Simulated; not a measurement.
Input deck for the program, then the block of the output on the nuclei.

The cell is a computed structure from the Materials Project (it need not be an observed phase).

```yaml
crystal:
  lattice:
    - [4.6633673117, 0.0, 0.0]
    - [0.0, 4.6777412272, 0.0]
    - [-0.0076661495, 0.0, 6.5486111414]
  atoms:
    - { symbol: K, position: [0.75019247, 0.75, 0.75012039] }
    - { symbol: K, position: [0.24980753, 0.25, 0.24987961] }
    - { symbol: B, position: [0.2504897, 0.25, 0.74995806] }
    - { symbol: B, position: [0.7495103, 0.75, 0.25004194] }
    - { symbol: H, position: [0.53482504, 0.75, 0.14211604] }
    - { symbol: H, position: [0.74955405, 0.96359308, 0.35808484] }
    - { symbol: H, position: [0.96397217, 0.75, 0.1422317] }
    - { symbol: H, position: [0.03602783, 0.25, 0.8577683] }
    - { symbol: H, position: [0.25044595, 0.03640692, 0.64191516] }
    - { symbol: H, position: [0.25044595, 0.46359308, 0.64191516] }
    - { symbol: H, position: [0.46517496, 0.25, 0.85788396] }
    - { symbol: H, position: [0.74955405, 0.53640692, 0.35808484] }
kpoints:
  mp_grid: { grid: [6, 6, 4] }
scf:
  occupations: { method: fermi_dirac, width: 0.02 }
hamiltonian:
  xc: lda
  pseudopotentials: { kind: paw }
output:
  forces: true
  stress: true
  populations: true
  efg:
    quadrupole_moments_barn: { K: 0.0603, B: 0.04059, H: 0.00285783 }
    contact_densities: true
  write_density: true
  write_potential: true
  elf: true
  volumetric_format: npy
```

```sh
dft run input.yaml --threads 1 --pin off --max-ram 2560MiB --backend cpu --events-out ev --progress --plain --runs-dir out
```

Of the output, the block on the nuclei alone is shown; the set-up, the SCF iterations, energies, forces and stress are cut. One atom of each set with nearly equal values is shown.

```
--- PAW observables at the nuclei: V_zz in 10²¹ V/m², potentials from the cell's mean, atoms counted from 1 ---
  atom   1  K  V_zz =    -0.160434   η = 0.1425   by run symmetry: allowed   C_q = -0.2339 MHz
            electrostatic potential = -2060.707988 V   contact ρ = 34516.368713 e/Å³
  atom   3  B  V_zz =    -0.002449   η = 0.5694   by run symmetry: allowed   C_q = -0.0024 MHz
            electrostatic potential = -319.971348 V   contact ρ = 475.314669 e/Å³
  atom   5  H  V_zz =    +1.788500   η = 0.0020   by run symmetry: allowed   C_q = +0.1236 MHz
            electrostatic potential = -37.150560 V   contact ρ = 2.981730 e/Å³
  atom   6  H  V_zz =    +1.793117   η = 0.0022   by run symmetry: allowed   C_q = +0.1239 MHz
            electrostatic potential = -37.150724 V   contact ρ = 2.983428 e/Å³
```

Hardware: 1 thread of Arm Neoverse V1 (aarch64; 8 cores open to the job, memory cap 2.5 GiB, no GPU), a shared host with a load of 0.8 a core. Wall time 18 s, CPU time 18 s, peak memory 0.45 GiB.

The lattice is static: at room temperature BH₄ may turn and average the couplings of its hydrogen.
